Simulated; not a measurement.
A plane-wave DFT run (scalar-relativistic PAW potentials unless the input names others): input and command.

```yaml
crystal:
  lattice:
    - [3.6103769529, 0.0, 0.0]
    - [0.0, 5.1008305048, 0.0]
    - [0.0, 0.0, 37.8628839904]
  atoms:
    - { symbol: S, position: [0.25, 0.6326481805, 0.4220561947] }
    - { symbol: S, position: [0.25, 0.223573058, 0.4221135744] }
    - { symbol: Zr, position: [0.75, 0.4283282083, 0.463519335] }
    - { symbol: S, position: [0.75, 0.9283398397, 0.487023725] }
    - { symbol: S, position: [0.25, 0.4284088863, 0.512976275] }
    - { symbol: Zr, position: [0.25, 0.9284205177, 0.536480665] }
    - { symbol: S, position: [0.75, 0.133175668, 0.5778864256] }
    - { symbol: S, position: [0.75, 0.7241005455, 0.5779438053] }
  periodic: [true, true, false]
basis:
  ecutwfc: 420
kpoints:
  mp_grid: { grid: [8, 6, 1] }
hamiltonian:
  xc: pbe
  dispersion: d3bj
scf:
  occupations: { method: fermi_dirac, width: 0.3 }
  n_extra_bands: 0
  max_iter: 60
output:
  forces: true
  eigenvalues: true
  stress: true
efield:
  axis: 3
  amplitude: 0.2
```

```bash
dft run input.yaml --threads 2 --pin off --max-ram 5120MiB --backend cpu --events-out ev --progress --plain --runs-dir out
```

What is wrong with this input?

The program refuses it, because of too few bands (scf.n_extra_bands: not typed → 0). Also changed, but not at fault: scf.occupations: {"method": "gaussian", "width": 0.02} → {"method": "fermi_dirac", "width": 0.3}. With the sound run's settings it is accepted.

Abridged log:
```
Error: inconsistent input (scf.n_extra_bands, scf.occupations.method): n_bands = 30 leaves no empty band above the 30 bands per channel that the deck's 60 electrons occupy, and the occupations search for the Fermi level (a smearing at a finite width, or tetrahedra): a level found among occupied bands alone can fill a metal as an insulator; raise scf.n_extra_bands until at least 31 bands are solved (omitted, it auto-derives to 47) (see scf.n_extra_bands in the input reference)
```